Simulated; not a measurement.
Space group P6_3/mmc (No. 194). a = 3.388 Å, b = 3.388 Å, c = 11.805 Å, α = 90.00°, β = 90.00°, γ = 120.00°
| atom | site | symmetry | x | y | z |
| --- | --- | --- | --- | --- | --- |
| Hf | 4f | 3m. | 0.6667 | 0.3333 | 0.8994 |
| S | 2b | -6m2 | 0.0000 | 0.0000 | 0.7500 |

Equation of state of this Hf2S structure (not necessarily the ground state), with shape and atoms relaxed at each volume where symmetry leaves them free. It has no gap at any of these volumes. Computed with an electronic-structure code, DFT PBE, scalar-relativistic, plane waves, PAW.

Cutoff 420 eV; k points 12×12×4 on the computed 6-atom cell (Γ-centred); Gaussian smearing, width 0.10 eV; no spin polarisation.

| V (Å³/atom) | E − E(largest V) (meV/atom) | P (GPa) |
| --- | --- | --- |
| 17.213 | 72.44 | 21.23 |
| 17.800 | 6.97 | 14.70 |
| 18.387 | -36.31 | 9.06 |
| 18.974 | -60.35 | 4.18 |
| 19.560 | -67.77 | -0.03 |
| 20.147 | -60.86 | -3.65 |
| 20.734 | -41.68 | -6.75 |
| 21.517 | 0.00 | -10.20 |

Fit a third-order Birch–Murnaghan equation to E(V).

V0 = 19.56 Å³/atom, B0 = 130 GPa, B0' = 3.9.

Spin-orbit coupling is left out, which matters for the bands of heavy elements.

Wall-clock times with 6 atoms in the input, where recorded: PBE fixed-volume relaxation (7 runs), 86 s to 2.2 min each on one thread of Intel Xeon Platinum 8259CL (Skylake/Cascade Lake); PBE cell relaxation, 4.1 min on one thread of Intel Xeon Platinum 8175M (Skylake/Cascade Lake). This isn't a like-for-like benchmark. The hosts were shared, and the program was a development build.
